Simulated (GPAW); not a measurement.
# ZrO2 (Fm-3m) in GPAW: notebook

The runs below take ZrO2 through band structure, equation of state, with LDA.

Everything below comes from runs of GPAW 26.7.0. Logs are shortened: lines on timing, memory, paths and dates and some standing lists are left out, and cuts for length are marked. The log counts tension as positive stress, the text compression.

### 1 Starting point

The structure is cubic, space group Fm-3m (No. 225). The conventional cell has a = 5.090 Å, b = 5.090 Å, c = 5.090 Å, α = 90.00°, β = 90.00°, γ = 90.00°. Around Zr (site symmetry m-3m) lie 8 O at 2.20 Å. O (site symmetry -43m) is surrounded by 4 Zr at 2.20 Å.

Measurements of this composition are mostly on another form, of space group No. 14.

### 2 Band structure, LDA

The input, run.py:

```python
from ase import Atoms
from ase.dft.bandgap import bandgap
from ase.io import write
from ase.units import GPa
from gpaw import GPAW, PW

atoms = Atoms(['Zr', 'O', 'O'],
              cell=[[0.0, 2.5450727058, 2.5450727058],
                    [2.5450727058, 0.0, 2.5450727058],
                    [2.5450727058, 2.5450727058, 0.0]],
              scaled_positions=[[0.0, 0.0, 0.0],
                                [0.75, 0.75, 0.75],
                                [0.25, 0.25, 0.25]],
              pbc=True)

calc = GPAW(mode=PW(800),
            xc='LDA',
            kpts={'size': (9, 9, 9), 'gamma': True},
            occupations={'name': 'fermi-dirac', 'width': 0.05},
            nbands=24,
            convergence={'density': 1e-05, 'energy': 1e-05},
            maxiter=150,
            txt='gpaw.txt')
atoms.calc = calc
energy = atoms.get_potential_energy()
forces = atoms.get_forces()
stress = atoms.get_stress()
calc.write('gs.gpw')
write('result.traj', atoms)
print(f'Energy: {energy:.6f} eV')
print('Forces (eV/A):')
print(forces.round(4))
print('Stress (GPa):', (stress / GPa).round(3))
print('Fermi level:', round(calc.get_fermi_level(), 4), 'eV')
print(f'Gap: {bandgap(calc)[0]:.4f} eV, direct: {bandgap(calc, direct=True)[0]:.4f} eV')

path = atoms.cell.bandpath('GXWKGLUWLK,UX', npoints=80, eps=1e-4)
bs_calc = calc.fixed_density(kpts=path, symmetry='off', nbands=35,
                             convergence={'bands': 'CBM+6.0', 'eigenstates': 1e-6}, txt='bands.txt')
bs = bs_calc.band_structure()
bs.write('bs.json')
print(f'Gap on the path: {bandgap(bs_calc)[0]:.4f} eV')
```

Potentials or basis: the program's PAW data sets (release 1.2.1) made for this functional, pw.

On the command line:

```console
> OMP_NUM_THREADS=1 python run.py
```

gpaw.txt:

```text
__  _  _
 | _ |_)|_||  |
 |__||  | ||/\| - 26.7.0

Input parameters:
  mode=PW(ecut=800.0),
  convergence={'density': 1e-05, 'energy': 1e-05},
  kpts=MonkhorstPack(size=(9, 9, 9), gamma=True),
  maxiter=150,
  nbands=24,
  occupations=Occupations(name='fermi-dirac', width=0.05),
  xc=XC(name='LDA')

Diagonalizing LCAO Hamiltonian
Converting LCAO to pw mode

                   O

           O

       Zr

Atoms  # Å, Bohr magnetons
|   | symbol |        x |        y |        z |    initial magnetic moments |
|---|--------|----------|----------|----------|-----------------------------|
| 0 |     Zr | 0.000000 | 0.000000 | 0.000000 | ( 0.0000,  0.0000,  0.0000) |
| 1 |      O | 3.817609 | 3.817609 | 3.817609 | ( 0.0000,  0.0000,  0.0000) |
| 2 |      O | 1.272536 | 1.272536 | 1.272536 | ( 0.0000,  0.0000,  0.0000) |

Unit cell  # Å
| periodic |        x |        y |        z |  lengths |    angles |
|----------|----------|----------|----------|----------|-----------|
|      yes | 0.000000 | 2.545073 | 2.545073 | 3.599276 | 60.000000 |
|      yes | 2.545073 | 0.000000 | 2.545073 | 3.599276 | 60.000000 |
|      yes | 2.545073 | 2.545073 | 0.000000 | 3.599276 | 60.000000 |

Number of symmetries: 48
Symmetry operations  # r_c * U_cc + t_c -> r_c
|    | kind |            matrix            |
|----|------|------------------------------|
|  0 |  σ   |  1, 0, 0,  1, 0,-1,  1,-1, 0 |
|  1 |  C2  |  1, 0, 0,  1,-1, 0,  1, 0,-1 |
|  2 |  E   |  1, 0, 0,  0, 1, 0,  0, 0, 1 |
|  3 |  σ   |  1, 0, 0,  0, 0, 1,  0, 1, 0 |
|  4 |  C4  |  1, 0,-1,  1, 0, 0,  1,-1, 0 |
|  5 |  S6  |  1, 0,-1,  1,-1, 0,  1, 0, 0 |
|  6 |  σ   |  1, 0,-1,  0, 1,-1,  0, 0,-1 |
|  7 |  C3  |  1, 0,-1,  0, 0,-1,  0, 1,-1 |
|  8 |  S6  |  1,-1, 0,  1, 0, 0,  1, 0,-1 |
|  9 |  C4  |  1,-1, 0,  1, 0,-1,  1, 0, 0 |
| 10 |  C3  |  1,-1, 0,  0,-1, 1,  0,-1, 0 |
| 11 |  σ   |  1,-1, 0,  0,-1, 0,  0,-1, 1 |
| 12 |  σ   |  0, 1, 0,  1, 0, 0,  0, 0, 1 |
| 13 |  C4  |  0, 1, 0,  0, 1,-1, -1, 1, 0 |
| 14 |  C3  |  0, 1, 0,  0, 0, 1,  1, 0, 0 |
| 15 |  S6  |  0, 1, 0, -1, 1, 0,  0, 1,-1 |
| 16 |  C2  |  0, 1,-1,  1, 0,-1,  0, 0,-1 |
| 17 |  σ   |  0, 1,-1,  0, 1, 0, -1, 1, 0 |
| 18 |  S4  |  0, 1,-1,  0, 0,-1,  1, 0,-1 |
| 19 |  C4  |  0, 1,-1, -1, 1, 0,  0, 1, 0 |
| 20 |  C3  |  0, 0, 1,  1, 0, 0,  0, 1, 0 |
| 21 |  σ   |  0, 0, 1,  0, 1, 0,  1, 0, 0 |
| 22 |  S6  |  0, 0, 1,  0,-1, 1, -1, 0, 1 |
| 23 |  C4  |  0, 0, 1, -1, 0, 1,  0,-1, 1 |
| 24 |  S4  |  0, 0,-1,  1, 0,-1,  0, 1,-1 |
| 25 |  C3  |  0, 0,-1,  0, 1,-1,  1, 0,-1 |
| 26 |  C2  |  0, 0,-1,  0,-1, 0, -1, 0, 0 |
| 27 |  S6  |  0, 0,-1, -1, 0, 0,  0,-1, 0 |
| 28 |  S4  |  0,-1, 1,  1,-1, 0,  0,-1, 0 |
| 29 |  C4  |  0,-1, 1,  0, 0, 1, -1, 0, 1 |
| 30 |  C2  |  0,-1, 1,  0,-1, 0,  1,-1, 0 |
| 31 |  σ   |  0,-1, 1, -1, 0, 1,  0, 0, 1 |
| 32 |  C3  |  0,-1, 0,  1,-1, 0,  0,-1, 1 |
| 33 |  S6  |  0,-1, 0,  0, 0,-1, -1, 0, 0 |
| 34 |  S4  |  0,-1, 0,  0,-1, 1,  1,-1, 0 |
| 35 |  C2  |  0,-1, 0, -1, 0, 0,  0, 0,-1 |
| 36 |  C2  | -1, 1, 0,  0, 1, 0,  0, 1,-1 |
| 37 |  S6  | -1, 1, 0,  0, 1,-1,  0, 1, 0 |
| 38 |  S4  | -1, 1, 0, -1, 0, 1, -1, 0, 0 |
| 39 |  C3  | -1, 1, 0, -1, 0, 0, -1, 0, 1 |
| 40 |  S6  | -1, 0, 1,  0, 0, 1,  0,-1, 1 |
| 41 |  C2  | -1, 0, 1,  0,-1, 1,  0, 0, 1 |
| 42 |  C3  | -1, 0, 1, -1, 1, 0, -1, 0, 0 |
| 43 |  S4  | -1, 0, 1, -1, 0, 0, -1, 1, 0 |
[... 67 lines left out ...]
    |------|--------|-------------|----------|
    |   4s |  2.000 |     -54.491 |    1.323 |
    |   5s |  2.000 |      -4.587 |    1.323 |
    |   4p |  6.000 |     -32.510 |    1.334 |
    |   5p |  0.000 |      -1.548 |    1.334 |
    |   4d |  2.000 |      -3.736 |    1.244 |
    |    d |        |      23.475 |    1.244 |

    Using partial waves for Zr as LCAO basis

  O:
    name:    Oxygen
    Z:       8.0
    valence: 6
    core:    2
    charge:  0.0  # [|e|]
    compensation charges:
      type: gauss
      rc: 0.21  # [Å]
      lmax: 2
    cutoffs:
      filter: 1.17  # [Å]
      core: 0.83  # [Å]
    projectors
    | kind |    occ | energy [eV] | rcut [Å] |
    |------|--------|-------------|----------|
    |   2s |  2.000 |     -23.752 |    0.688 |
    |   2p |  4.000 |      -9.195 |    0.598 |
    |    s |        |       3.459 |    0.688 |
    |    p |        |      18.016 |    0.598 |
    |    d |        |       0.000 |    0.619 |

    Using partial waves for O as LCAO basis

Reference energy: -101842.378832  # eV

eigensolver:
  PPCG
  Converge bands: occupied
  niter=2

density mixing:
  MSR1-Mixer
  Pratt-step length: 0.05
  Maximum mixing coefficient: 0.75
  Old densities: 10
  SVD Regularization: 0.005
  Good broyden scale: 1.0
  Trust region scale: 1.0
  Backstep threshold: 4.0
  History deletion threshold: 6.0
  Fourier metric: weight=20.0, sigma=0.015

occupation numbers:
  Fermi-Dirac:
    width: 0.0500  # eV

poisson solver:
  ecut: 6400.0  # eV

xc functional:
  name: None

convergence criteria:
[... 6 lines left out ...]
|iter     | |      energy | eigst |  dens |
|---------|-|-------------|-------|-------|
|iter:   1| |  -34.927847 | +0.10 |       |
|iter:   2| |  -33.785058 | -1.69 | -0.81 |
|iter:   3| |  -30.913459 | -0.85 | -0.87 |
|iter:   4| |  -30.874889 | -2.65 | -1.46 |
|iter:   5| |  -30.863930 | -3.26 | -1.72 |
|iter:   6| |  -30.863203 | -4.43 | -2.72 |
|iter:   7| |  -30.863205 | -6.10 | -3.38 |
|iter:   8| |  -30.863205c| -7.22 | -3.78 |
|iter:   9| |  -30.863205c| -8.50c| -4.72 |
|iter:  10| |  -30.863205c| -9.87c| -5.64c|

Converged in 10 steps
Energy contributions relative to reference atoms: (reference = -101842.378832)

Energy contributions:
  Kinetic:          19.033753
  Coulomb:         -23.777932
  Zero:              0.583854
  External:          0.000000
  Xc:              -26.702881
  Entropy:          -0.000000
  Spinorbit:         0.000000
  ----------------------------
  Free energy:     -30.863205
  Extrapolated:    -30.863205

dipole moment: (-18.655838, -18.655838, -18.655838)  # |e|*Ang

Fermi level: 8.748
Eigenvalues  # (at kpt = [0.000, 0.000, 0.000])
| band index |      eig [eV] | occ [0-2] |
|------------|---------------|-----------|
|          0 |       -40.104 |     2.000 |
|        ... |               |           |
|          4 |       -10.141 |     2.000 |
|          5 |        -7.465 |     2.000 |
|          6 |         2.517 |     2.000 |
|          7 |         2.517 |     2.000 |
|          8 |         2.517 |     2.000 |
|          9 |         7.244 |     2.000 |
[... 8 lines left out ...]
|         18 |        21.852 |     0.000 |
|         19 |        21.852 |     0.000 |
|        ... |               |           |
|         23 |        31.453 |     0.000 |

Gap: 3.297 eV
Transition (v -> c):
  (s=0, k=29, n=11, [0.44, 0.44, -0.11]) -> (s=0, k=0, n=12, [0.00, 0.00, 0.00])
Direct/indirect transitions are different
Direct gap: 3.787 eV
Transition at: (s=0, k=0, n=11, [0.00, 0.00, 0.00])

Forces  # eV/Ang
|        x |        y |       z |
|----------|----------|---------|
| -0.00000 |  0.00000 | 0.00000 |  # Zr   0
| -0.00000 | -0.00000 | 0.00000 |  # O    1
|  0.00000 | -0.00000 | 0.00000 |  # O    2

Stress tensor  # eV/Ang^3
|         x |         y |        z |
|-----------|-----------|----------|
|  0.075395 | -0.000000 | 0.000000 |
| -0.000000 |  0.075395 | 0.000000 |
|  0.000000 |  0.000000 | 0.075395 |

# Writing to gs.gpw (mode='')
```

stdout:

```text
Energy: -30.863205 eV
Forces (eV/A):
[[-0.  0.  0.]
 [-0. -0.  0.]
 [ 0. -0.  0.]]
Stress (GPa): [12.08 12.08 12.08  0.    0.   -0.  ]
Fermi level: 8.7475 eV
Gap: 3.2966 eV, direct: 3.7867 eV
Gap on the path: 3.2456 eV
```

Run time: 63 s. Hardware: 1 thread of Arm Neoverse V2, shared host; peak memory 0.31 GiB.

Results:

```
Free energy             : -30.8632 eV
Pressure                : -12.1 GPa
Band gap on the k mesh  : 3.30 eV, indirect (least direct gap 3.79 eV)
Band gap along the path : 3.25 eV, indirect (least direct gap 3.66 eV)
```

Levels at the corners of the path, in eV from the valence-band top:
```tsv
point	band 8	band 9	band 10	band 11	band 12	band 13	band 14	band 15	band 16	band 17
Γ	-5.27	-5.27	-0.54	-0.54	-0.54	3.25	3.25	6.38	9.39	9.39
X	-3.18	-3.18	-1.52	-1.52	0.00	3.66	4.66	5.86	7.28	7.28
W	-4.73	-2.40	-2.40	-1.38	-0.20	4.35	4.50	6.30	6.30	7.42
K	-3.66	-3.11	-2.23	-1.22	-0.34	3.92	4.67	6.18	6.71	7.55
Γ	-5.27	-5.27	-0.54	-0.54	-0.54	3.25	3.25	6.38	9.39	9.39
L	-4.26	-2.57	-2.51	-1.66	-1.66	3.91	3.91	6.12	8.47	8.47
U	-3.66	-3.11	-2.23	-1.22	-0.34	3.92	4.67	6.18	6.71	7.55
W	-4.73	-2.40	-2.40	-1.38	-0.20	4.35	4.50	6.30	6.30	7.42
L	-4.26	-2.57	-2.51	-1.66	-1.66	3.91	3.91	6.12	8.47	8.47
K	-3.66	-3.11	-2.23	-1.22	-0.34	3.92	4.67	6.18	6.71	7.55
U	-3.66	-3.11	-2.23	-1.22	-0.34	3.92	4.67	6.18	6.71	7.55
X	-3.18	-3.18	-1.52	-1.52	0.00	3.66	4.66	5.86	7.28	7.28
```

A hybrid or GW would open this gap; LDA tends to underestimate it.

### 3 Equation of state, LDA

The input, run.py:

```python
from ase import Atoms
from ase.eos import EquationOfState
from ase.io import Trajectory
from ase.units import GPa
from gpaw import GPAW, PW

atoms = Atoms(['Zr', 'O', 'O'],
              cell=[[0.0, 2.5450727058, 2.5450727058],
                    [2.5450727058, 0.0, 2.5450727058],
                    [2.5450727058, 2.5450727058, 0.0]],
              scaled_positions=[[0.0, 0.0, 0.0],
                                [0.75, 0.75, 0.75],
                                [0.25, 0.25, 0.25]],
              pbc=True)

traj = Trajectory('eos.traj', 'w')
volumes, energies = [], []
for x in [0.94, 0.96, 0.98, 1.0, 1.02, 1.04, 1.06]:
    a = atoms.copy()
    a.set_cell(atoms.cell * x**(1 / 3), scale_atoms=True)
    calc = GPAW(mode=PW(800),
                xc='LDA',
                kpts={'size': (9, 9, 9), 'gamma': True},
                occupations={'name': 'fermi-dirac', 'width': 0.05},
                nbands=24,
                convergence={'density': 1e-05, 'energy': 1e-05},
                maxiter=150,
                txt=f'eos-{x:.2f}.txt')
    a.calc = calc
    energies.append(a.get_potential_energy(force_consistent=True))
    volumes.append(a.get_volume())
    p = -a.get_stress()[:3].mean() / GPa
    calc.write(f'eos-{x:.2f}.gpw')
    traj.write(a)
    print(f'{x:.2f} {volumes[-1]:10.4f} A^3 {energies[-1]:14.6f} eV {p:9.3f} GPa', flush=True)

v0, e0, B = EquationOfState(volumes, energies, eos='birchmurnaghan').fit()
print(f'V0 = {v0:.4f} A^3, E0 = {e0:.6f} eV, B0 = {B / GPa:.2f} GPa')
```

Potentials or basis: the program's PAW data sets (release 1.2.1) made for this functional, pw.

On the command line:

```console
> OMP_NUM_THREADS=1 python run.py
```

It took 3.1 min on 1 thread of Arm Neoverse V2, shared host; peak memory 0.27 GiB.

It converged, with:

| Quantity | Value |
| --- | --- |
| Equilibrium volume | 10.47 Å³/atom |
| Bulk modulus | 272 GPa |
| Pressure derivative of the bulk modulus | 4.3 |

Energy against volume, from the lowest point:
```tsv
volume (Å³/atom)	energy (meV/atom)
10.331	0.99
10.551	0.00
10.770	6.48
10.990	19.70
11.210	38.97
11.430	63.63
11.650	93.09
```
